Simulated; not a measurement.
Debugging a calculation of Hf₂S

Intended: Hf₂S, PBEsol, plane waves and PAW. The input:

```yaml
crystal:
  lattice:
    - [3.3742737662, 0.0, 0.0]
    - [-1.6871368831, 2.9222068008, 0.0]
    - [0.0, 0.0, 11.71740703]
  atoms:
    - { symbol: Hf, position: [0.6666666667, 0.3333333333, 0.89981164] }
    - { symbol: Hf, position: [0.3333333333, 0.6666666667, 0.39981164] }
    - { symbol: Hf, position: [0.6666666667, 0.3333333333, 0.60018836] }
    - { symbol: Hf, position: [0.3333333333, 0.6666666667, 0.10018836] }
    - { symbol: S, position: [0.0, 0.0, 0.75] }
    - { symbol: S, position: [0.0, 0.0, 0.25] }
basis:
  ecutwfc: 420
kpoints:
  mp_grid: { grid: [12, 12, 4] }
hamiltonian:
  xc: pbesol
scf:
  occupations: { method: gaussian, width: 0.1 }
  max_iter: 1
output:
  forces: true
  stress: true
  eigenvalues: true
```

Command:

```bash
dft run input.yaml --threads 1 --pin off --max-ram 2560MiB --backend cpu --events-out ev --progress --plain --runs-dir out
```

Output, shortened (HF is the Harris–Foulkes energy, dr2 the density residual in eV):

```text
Pseudopotential: Hf, paw, valence charge 26, recommended cutoff 420 eV (normal)
Pseudopotential: S, paw, valence charge 6, recommended cutoff 420 eV (normal)
Crystal: 6 atoms, lattice volume = 115.537 Å³
Basis set: ecut = 420 eV, 2271 PW (Γ), exchange–correlation on 48×48×160 points (8 copies of the dense FFT grid, shifted against one another)
Bands: 70, of which v1, the nominal top of the filled ones, is band 58 counted from 1 (57 counted from 0)
Symmetry: 24 space group operations
Space group: P63/mmc (ITA 194), of the structure as read, at distance tolerance 4.9e-5 Å
k-points: 57 of 576
PAW frozen core: Hf, regenerated for the run's functional, and the local potential with it (the file was generated under x = pbe(κ = 0.804, μ = 0.2195), c = pbe(β = 0.0667))
PAW frozen core: S, regenerated for the run's functional, and the local potential with it (the file was generated under x = pbe(κ = 0.804, μ = 0.2195), c = pbe(β = 0.0667))
Initial density: superposition of atomic densities, corrected by the library's trained network
SCF iter   1: HF=-64168.519907 eV  Δρ=5.11e-3  dr2=5.20e-2
Error: did not converge after 1 iterations: dr2 = 5.20e-2 (threshold 1.00e-7), under the density mixer `msr1`, which `scf.mixing.algorithm: auto` chose by the deck's other keys (type `scf.mixing.algorithm: msr1` to keep it); raise `scf.max_iter`, which need not help a stalled SCF …
```

Question: Name the fault and the cure.

Answer: The fault is too few SCF iterations allowed. The limit came before the density residual met its threshold. The cure is a higher or no limit.

Mended input, as a difference:

```diff
 scf:
-  max_iter: 1
```

With the mended input the run converges and gives a pressure of -2.84 GPa, a largest force of 0.195 eV/Å, no gap.

Time of the mended run: 27 s on 1 thread of Arm Neoverse V2, on a shared host, peak memory 0.57 GiB.